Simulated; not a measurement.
# HgS (F-43m): phonons with PBEsol

Aim: the phonons of HgS with PBEsol.

Program: an electronic-structure code. These are calculated values, not measurements. Logs are shortened: lines on timing, memory, paths and dates and some standing lists are left out, and cuts for length are marked.

### Step 1. The structure

It takes space group F-43m (No. 216, cubic). Conventional cell: a = 5.852 Å, b = 5.852 Å, c = 5.852 Å, α = 90.00°, β = 90.00°, γ = 90.00°. Hg (site symmetry -43m) has 4 S at 2.53 Å as nearest neighbours. Around S (site symmetry -43m) lie 4 Hg at 2.53 Å.

Measurements of this composition are mostly on another form, of space group No. 152.

### Step 2. Phonons, PBEsol

Contents of input.yaml:

```yaml
crystal:
  lattice:
    - [0.0, 2.92585, 2.92585]
    - [2.92585, 0.0, 2.92585]
    - [2.92585, 2.92585, 0.0]
  atoms:
    - { symbol: Hg, position: [0.0, 0.0, 0.0] }
    - { symbol: S, position: [0.75, 0.75, 0.75] }
kpoints:
  mp_grid: { grid: [6, 6, 6] }
scf:
  occupations: { method: fermi_dirac, width: 0.05 }
hamiltonian:
  xc: pbesol
  pseudopotentials: { kind: all_electron, lapw: { basis_error: 0.001 } }
output: {}
phonons:
  method: fd
  supercell: [1, 1, 1]
```

Potentials or basis: all-electron LAPW, scalar-relativistic.

The run is started by

```bash
$ dft run input.yaml --threads 1 --pin off --max-ram 3072MiB --backend cpu --events-out ev --progress --plain --runs-dir out
```

What it wrote:

```text
Warning: RAYON_NUM_THREADS=1 ignored (pool sized by the plan → 1); use --threads N
LAPW: plane waves up to 8.373 Å⁻¹, error target 1.0e-3 eV per atom; small_component_spin mean_spin; S in spheres of 1.059 Å, 14 of its electrons in bands, Dirac shells []; Hg in spheres of 1.399 Å, 44 of its electrons in bands, Dirac shells [] (how accurate: hamiltonian.pseudopotentials.lapw.basis_error, Limitations)
Engine: dft, x86_64-unknown-linux-gnu
Pseudopotentials: kind: all_electron
Pseudopotential: Hg, LAPW, valence charge 44, lapw/all_electron/scalar/gaussian/Hg, Koelling and Harmon's equation, gaussian nucleus
Pseudopotential: S, LAPW, valence charge 14, lapw/all_electron/scalar/gaussian/S, Koelling and Harmon's equation, gaussian nucleus
Functional definition: PBEsol
  exchange = pbesol_x
  correlation = pbesol_c
Crystal: 2 atoms, lattice volume = 50.094 Å³
Basis set: ecut = 267.10227144941376 eV, 531 PW (Γ), exchange–correlation at level 2
Bands: 35, of which v1, the nominal top of the filled ones, is band 29 counted from 1 (28 counted from 0)
Symmetry: 24 space group operations
k-points: 16 of 216 (time reversal used)
Non-local potential: Hg, projectors of the file, none
Non-local potential: S, projectors of the file, none
Initial density: superposition of atomic densities (chi_scale 0.1, normalization cell, long waves kept (reshape's long-wave potential 0.00 eV rms))
Initial wavefunctions: plane waves of lowest kinetic energy (no species holds an atomic orbital)
Functional: x = pbesol(κ = 0.804, μ = 0.12345679012345678), c = pbesol(β = 0.046)
iter 1 solved again at ethr=1.80e-3 eV; its pass at ethr=1.00e-1 eV (dr2=1.04e0 eV) is discarded
SCF iter   1: F=—  HF=-544530.745882 eV  |F-HF|=—  |Δ(HF+E_count)|=         —  Δρ=3.29e-2  dr2=1.04e0  ethr=1.80e-3  ⟨swp⟩=2.0  Hψ=3495  notcnv=0
preconditioner: auto → none  [insulator: Δε(μ)=1.112 eV  Ē_g=12.682 eV  σ=0.050 eV  W_gap=0.69  n_scr=14 (ndim 8)  ℏωp=22.3 eV  f_vac=0.296  D(μ)=0.13/eV (n_scr^D=0)  ε∞_Penn≈4.1]
iter 2 solved again at ethr=1.35e-4 eV; its pass at ethr=1.80e-3 eV (dr2=7.80e-2 eV) is discarded
SCF iter   2: F=—  HF=-544530.386776 eV  |F-HF|=—  |Δ(HF+E_count)|=   3.59e-1  Δρ=1.17e-2  dr2=7.80e-2  ethr=1.35e-4  ⟨swp⟩=2.0  Hψ=2844  notcnv=0
SCF iter   3: F=—  HF=-544530.313031 eV  |F-HF|=—  |Δ(HF+E_count)|=   7.37e-2  Δρ=5.15e-3  dr2=9.57e-3  ethr=1.35e-4  ⟨swp⟩=3.0  Hψ=1704  notcnv=0
SCF iter   4: F=—  HF=-544530.310658 eV  |F-HF|=—  |Δ(HF+E_count)|=         —  Δρ=1.00e-3  dr2=3.87e-4  ethr=1.65e-5  ⟨swp⟩=2.0  Hψ=1569  notcnv=0
the basis was enlarged: its passes take 99.7 KiB over the memory plan, 1 of 1 planned eigensolver slots
SCF iter   5: F=—  HF=-544530.310257 eV  |F-HF|=—  |Δ(HF+E_count)|=   4.01e-4  Δρ=1.67e-4  dr2=7.26e-6  ethr=6.68e-7  ⟨swp⟩=2.1  Hψ=1570  notcnv=0
[... 23 lines left out ...]
SCF iter   4: F=—  HF=-544530.310101 eV  |F-HF|=—  |Δ(HF+E_count)|=   1.30e-7  Δρ=4.24e-6  dr2=1.11e-8  ethr=1.45e-9  ⟨swp⟩=2.0  Hψ=4509  notcnv=0
SCF iter   5: F=—  HF=-544530.310101 eV  |F-HF|=—  |Δ(HF+E_count)|=    0.00e0  Δρ=1.77e-6  dr2=1.35e-9  ethr=1.91e-11  ⟨swp⟩=3.0  Hψ=4641  notcnv=0
SCF iter   6: F=-544530.310101 eV  HF=-544530.310101 eV  |F-HF|=2.33e-10  |Δ(HF+E_count)|=   2.21e-9  Δρ=6.82e-7  dr2=2.79e-10  ethr=7.35e-12 (applied; sched 2.33e-12)  ⟨swp⟩=2.0  Hψ=4509  notcnv=0
SCF 3 converged in 6 iterations: F = -544530.310101 eV  dr2 = 2.79e-10
SCF converged after 8 iterations
Free energy (F): -544530.310259 eV
Harris-Foulkes:  -544530.310259 eV  (|F-HF|=4.66e-10)
Internal energy: -544530.309252 eV  (E = F + TS)
E sigma→0 (E₀):  -544530.309755 eV
Entropy (-TS):   -0.001007 eV (-0.504 meV/atom)
Fermi energy:    10.072971 eV
--- Per-component energies (eV) ---
  E_band       = -6173.908709
  E_kinetic    = 621395.661296
  E_xc         = -10669.110781
  E_electrostatic = -1155256.859767  (all electrons and nuclei)
  E_smearing   = -0.001007  (= −TS)
  E_closure    = 0.000000  (closes the sum)
  E_atoms      = -544525.023000  (free atoms, spherical and without spin; not in F)
  Σ components = -544530.310259   (vs F -544530.310259, Δ=0.00e0)
  Basis errors (estimates in eV, not in F): energy 4.5e-4 per atom: plane waves 4.1e-4 (2.4e-4 summed), levels above the bands 3.6e-94, relativity 2.9e-8, radial functions 3.6e-5, core shells 1.8e-8; eigenvalues (radial functions only) 6.1e-7; not estimated: angular momenta, meshes, grids; target (lapw.basis_error) 1.0e-3; muffin-tin radii S 1.059 Å, Hg 1.399 Å
--- Forces (eV/Å), atoms counted from 1 ---
  atom   1  Hg     0.00000000    -0.00000000     0.00000000
  atom   2  S     -0.00000000     0.00000000    -0.00000000
  max |Σ_I F_I| component: 3.70e-17 eV/Å
--- Band table (eV; the first three rows and the last of 16) ---
  k-point 0: bands = ["-334.2816", "-334.2816", "-334.2787", "-334.2787", "-334.2787", "-195.0396", "-140.1014", "-140.1014", "-140.1014", "-104.2614", "-82.2030", "-82.2030", "-82.2030", "-82.2014", "-82.2014", "-82.2014", "-82.1995", "-52.6783", "-52.6783", "-52.6783", "-3.2600", "2.9071", "2.9071", "2.9071", "3.8274", "3.8274", "9.4834", "10.0351", "10.0351", "10.0351", "15.9347", "15.9347", "15.9347", "19.7688", "21.4264"]
  k-point 1: bands = ["-334.2816", "-334.2816", "-334.2787", "-334.2787", "-334.2787", "-195.0396", "-140.1013", "-140.1013", "-140.1013", "-104.2614", "-82.2030", "-82.2030", "-82.2030", "-82.2014", "-82.2014", "-82.2014", "-82.1995", "-52.6785", "-52.6783", "-52.6783", "-3.1262", "2.9586", "2.9699", "2.9699", "3.8246", "3.8246", "8.0289", "9.7747", "9.7747", "11.0190", "15.4109", "16.2739", "16.2739", "20.6040", "20.6040"]
  k-point 2: bands = ["-334.2816", "-334.2816", "-334.2787", "-334.2787", "-334.2787", "-195.0396", "-140.1013", "-140.1013", "-140.1013", "-104.2614", "-82.2030", "-82.2030", "-82.2030", "-82.2014", "-82.2014", "-82.2014", "-82.1995", "-52.6789", "-52.6784", "-52.6784", "-2.8472", "3.0757", "3.0757", "3.3180", "3.8567", "3.8567", "6.0532", "9.2835", "9.2835", "11.5075", "15.9629", "16.6530", "16.6530", "20.1357", "20.8080"]
  k-point 15: bands = ["-334.2816", "-334.2816", "-334.2787", "-334.2787", "-334.2787", "-195.0396", "-140.1013", "-140.1013", "-140.1013", "-104.2613", "-82.2030", "-82.2030", "-82.2030", "-82.2014", "-82.2014", "-82.2014", "-82.1995", "-52.6790", "-52.6787", "-52.6786", "-2.5172", "3.1845", "3.4278", "3.6007", "3.8780", "4.5249", "4.8995", "7.2868", "7.6723", "13.6540", "14.4683", "17.6330", "17.8980", "20.4631", "22.3088"]
--- Phonons: 2 displaced members + reference (amplitude 0.01 Å, Σ member SCF iterations 12) ---
  symmetry images taken by strict's conditions (phonons.symmetry_images: auto; settled by no image being taken that strict refuses)
  ASR residual: 3.377e-4 → 0.000e0 eV/Å²; symmetrization residual: 4.246e-5 eV/Å²
  largest component of a force at the reference: 2.0e-16 eV/Å
  ASR residual per site (eV/Å²): 2.18e-5 3.38e-4
  Γ frequencies (cm⁻¹): 0.00 0.00 0.00 176.25 176.25 176.25
  density of states and harmonic sums: on the 18×18×18 q-mesh, interpolated from the force constants of a 1×1×1 supercell (no non-analytic term)
  largest difference from the sums on the solved wave vectors: F 6.76e-1 eV, S 9.35e-4 and C_V 2.58e-4 eV/K
  zero-point energy: 0.041286 eV/cell   skipped modes (ω ≤ 0): 3   left out of the sums: 8.57e-5 of the cell's modes: C_V's classical limit lies that fraction below 3 k_B per atom; for a crystal, a wire or a layer, F and S can be off by more, and a phonons.interpolated_qmesh denser along its periods is the remedy for the sampling
```

phdos.tsv:

```text
# omega_inv_cm	omega_thz	g_bin_mean(omega)[modes/inv_cm]
# format = dft-phdos/2
# interpolated_qmesh = 18 18 18
# force_constants_supercell = 1 1 1
# lo_to_splitting: not included (the non-analytic LO-TO correction is not applied to the interpolated dynamical matrix; polar crystals: no LO-TO splitting at GAMMA, and LO and other optical branches, acoustic branches and sound speeds, and with them the density of states and the thermodynamics, can be off between the wave vectors that the force constants were sampled on, most near GAMMA; a larger extent of the force constants narrows that region and is not shown to mend the acoustic slopes)
# g_bin_mean(omega): the modes in a bin one row spacing wide, centred on omega, divided by that spacing. A flat band (one whose frequency is the same at every q-point) is counted whole in the row whose bin holds it (on the edge of two bins, in the lower row). The modes of the run's own cell are the sum of g_bin_mean times the row spacing in inv_cm (a plain sum, not the trapezoid rule); for a one-atom cell on a GAMMA-only q-mesh every row is zero, so that sum is 0, not 3
0.000000	0.000000	3.613167e-8
0.352496	0.010568	9.394234e-7
0.704993	0.021135	3.540904e-6
1.057489	0.031703	7.876704e-6
1.409985	0.042270	1.394683e-5
1.762481	0.052838	2.175127e-5
[... 493 lines left out ...]
175.895653	5.273219	1.896763e-2
176.248149	5.283787	1.785173e-3
```

phthermo.tsv:

```text
# format = dft-phthermo/1
# interpolated_qmesh = 18 18 18
# force_constants_supercell = 1 1 1
# non_analytic_term = not included (the non-analytic LO-TO correction is not applied to the interpolated dynamical matrix; polar crystals: no LO-TO splitting at GAMMA, and LO and other optical branches, acoustic branches and sound speeds, and with them the density of states and the thermodynamics, can be off between the wave vectors that the force constants were sampled on, most near GAMMA; a larger extent of the force constants narrows that region and is not shown to mend the acoustic slopes)
# zero_point_energy_ev = 4.1286108406e-2
# n_skipped_modes = 3
# share_of_modes_left_out = 8.5733882030e-5
# rigid_motions_known_by = geometry
# t_k	f_vib_ev	s_ev_per_k	c_v_ev_per_k
0.0000	4.1286108406e-2	0.0000000000e0	0.0000000000e0
10.0000	4.1278684631e-2	3.3643091956e-6	1.1996702658e-5
20.0000	4.1129088299e-2	3.1780475978e-5	8.4595562506e-5
30.0000	4.0577199109e-2	8.0108247029e-5	1.5515822514e-4
40.0000	3.9514406742e-2	1.3260575522e-4	2.1094825950e-4
50.0000	3.7925599969e-2	1.8501701509e-4	2.5958128522e-4
[... 93 lines left out ...]
990.0000	-1.0148561442e0	1.5435150596e-3	5.1558602568e-4
1000.0000	-1.0303172477e0	1.5486970134e-3	5.1561400358e-4
```

It took 96 s on 1 thread of Intel Xeon at 2.50GHz (Skylake/Cascade Lake), shared host; peak memory 0.39 GiB.

What came out:

```
Free energy                   : -544530.3103 eV
Band gap on the k mesh        : none (metal or under the smearing width)
Highest phonon frequency at Γ : 176 cm⁻¹
```

Levels at points of the mesh, in eV from the Fermi level:
```csv
k point,band 25,band 26,band 27,band 28,band 29,band 30,band 31,band 32,band 33,band 34
"(0.00, 0.00, 0.00)",-6.25,-6.25,-0.59,-0.04,-0.04,-0.04,5.86,5.86,5.86,9.70
"(0.00, 0.00, -0.50)",-6.17,-5.84,-5.63,-1.03,-1.03,1.47,6.61,6.61,6.75,9.90
"(0.00, -0.50, -0.50)",-6.08,-5.82,-4.95,-2.40,-2.40,3.12,3.24,8.30,10.11,10.11
```

Phonon frequencies in cm⁻¹ (negative: imaginary):
```
              q point        frequencies
(0.000, 0.000, 0.000)  0 0 0 176 176 176
```

Caveat: the k mesh is thin for a metal, which can move the energy by tens of meV per atom; a metal's response needs a denser mesh.
